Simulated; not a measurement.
ZrO2:

```
Zr O
1.0
     5.14870    0.00000    0.00000
     0.00000    5.20230    0.00000
    -0.84776    0.00000    5.25516
Zr O
4 8
Direct
  0.27620 0.46030 0.70900
  0.72380 0.96030 0.79100
  0.72380 0.53970 0.29100
  0.27620 0.03970 0.20900
  0.06940 0.16850 0.84630
  0.93060 0.66850 0.65370
  0.93060 0.83150 0.15370
  0.06940 0.33150 0.34630
  0.44900 0.74410 0.97920
  0.55100 0.24410 0.52080
  0.55100 0.25590 0.02080
  0.44900 0.75590 0.47920
```

| Property | Result |
| --- | --- |
| Program | unnamed code |
| Task | relaxation of cell and atoms |
| Functional | RPBE |
| Dispersion | D3(BJ) |
| Potentials or basis | built-in PAW |
| Cutoff | 420 eV (not typed: the program's choice for these potentials) |
| k mesh | 5 × 5 × 5 |
| Occupations | fermi-dirac, width 0.05 eV |
| Spin | no spin polarisation |

At the start: volume 11.73 Å³/atom.

Problem. How do energy, volume and symmetry change on relaxing?

Solution. It ends after 24 steps and the volume is 10.13 Å³/atom (-13.6 %); space group P2_1/c (No. 14, to 0.05 Å).

Step by step:
```tsv
step	energy change (eV)	largest force (eV/Å)	volume (Å³)
1	0.0000	0.3620	140.76
2	-0.3292	0.3941	131.37
3	-0.3847	0.2019	132.73
4	-0.5355	0.3591	133.02
5	-0.6824	0.4370	129.69
6	-0.7464	0.4398	122.39
7	-0.8460	0.2298	124.12
8	-0.8635	0.0985	123.33
9	-0.8650	0.0072	123.15
10	-0.8656	0.0016	123.03
11	-0.8407	0.0026	123.03
12	-0.8467	0.0033	122.21
13	-0.8478	0.0112	121.97
14	-0.8482	0.0123	121.88
15	-0.8480	0.0019	121.94
16	-0.8453	0.0023	121.94
17	-0.8468	0.0038	121.73
18	-0.8473	0.0117	121.60
19	-0.8472	0.0104	121.64
20	-0.8464	0.0103	121.64
21	-0.8467	0.0011	121.58
22	-0.8468	0.0138	121.58
23	-0.8469	0.0003	121.56
24	-0.8464	0.0002	121.56
```

Final structure:
```
Zr O
1.0
     4.93628    0.00000    0.39288
     0.00000    5.19967    0.00000
    -0.41178    0.00000    4.70330
Zr O
4 8
Direct
  0.26795 0.46892 0.74741
  0.73205 0.96892 0.75259
  0.73205 0.53108 0.25259
  0.26795 0.03108 0.24741
  0.11508 0.09368 0.75284
  0.88492 0.59368 0.74716
  0.88492 0.90632 0.24716
  0.11508 0.40632 0.25284
  0.44862 0.74893 0.99958
  0.55138 0.24893 0.50042
  0.55138 0.25107 0.00042
  0.44862 0.75107 0.49958
```

Caveat: the plane-wave basis is chosen anew once the cell has moved, so the energies of steps on either side of that aren't comparable; the pressure holds a Pulay correction of +0.7 GPa for the finite cutoff; the volume moved by -14 % from the deposited cell, more than functionals usually miss; the PAW data sets come from PBE, with cores solved anew for the run's functional, which leaves a small shift of forces and pressure.

Time and hardware: the RPBE+D3(BJ) cell relaxation behind this (12 atoms in its input) needed 4.8 min on 4 threads of Intel Xeon at 2.5 GHz (Skylake/Cascade Lake), with a peak memory of 0.71 GiB. Command: `dft run input.yaml --threads 4 --pin off --max-ram 11264MiB --backend cpu --events-out ev --progress --plain --runs-dir out`. The host was shared with other jobs. The program was a development build.
